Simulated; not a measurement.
Crystal: Sr3SnO.

```
Sn Sr O
1.0
     5.12000    0.00000    0.00000
     0.00000    5.12000    0.00000
     0.00000    0.00000    5.12000
Sn Sr O
1 3 1
Direct
  0.00000 0.00000 0.00000
  0.50000 0.50000 0.00000
  0.50000 0.00000 0.50000
  0.00000 0.50000 0.50000
  0.50000 0.50000 0.50000
```

| Item | Value |
| --- | --- |
| Program | unnamed code |
| Task | relaxation of cell and atoms |
| Functional | revPBE |
| Potentials or basis | built-in PAW |
| Cutoff | 420 eV (not typed: the program's choice for these potentials) |
| k mesh | 5 × 5 × 5 |
| Occupations | fermi-dirac, width 0.05 eV |
| Spin | no spin polarisation |

At the start: volume 26.84 Å³/atom.

Question: How do energy, volume and symmetry change on relaxing?

Answer: It ends after 7 steps and the volume is 28.51 Å³/atom (+6.2 %); space group Pm-3m (No. 221, to 0.05 Å).

The path:
```csv
step,energy change (eV),largest force (eV/Å),volume (Å³)
1,0.0000,0.0000,134.22
2,-0.0434,0.0000,146.79
3,-0.0626,0.0000,142.73
4,-0.0630,0.0000,142.33
5,-0.0690,0.0000,142.33
6,-0.0689,0.0000,142.57
7,-0.0690,0.0000,142.57
```

Final structure:
```cif
data_structure
_symmetry_space_group_name_H-M 'P 1'
_symmetry_Int_Tables_number 1
_cell_length_a 5.2241
_cell_length_b 5.2241
_cell_length_c 5.2241
_cell_angle_alpha 90.000
_cell_angle_beta 90.000
_cell_angle_gamma 90.000
_cell_volume 142.57
loop_
_atom_site_label
_atom_site_type_symbol
_atom_site_fract_x
_atom_site_fract_y
_atom_site_fract_z
_atom_site_occupancy
Sn1 Sn 0.00000 0.00000 0.00000 1
Sr1 Sr 0.50000 0.50000 0.00000 1
Sr2 Sr 0.50000 0.00000 0.50000 1
Sr3 Sr 0.00000 0.50000 0.50000 1
O1 O 0.50000 0.50000 0.50000 1
```

Caveat: the plane-wave basis is chosen anew once the cell has moved, so the energies of steps on either side of that aren't comparable; the PAW data sets come from PBE, with cores solved anew for the run's functional, which leaves a small shift of forces and pressure.

Time and hardware: the revPBE cell relaxation behind this (5 atoms in its input) took 11 s (wall time) on 2 threads of Arm Neoverse V1, with a peak memory of 0.41 GiB. Command: `dft run input.yaml --threads 2 --pin off --max-ram 5120MiB --backend cpu --events-out ev --progress --plain --runs-dir out`. The host was shared with other jobs. The program was a development build.
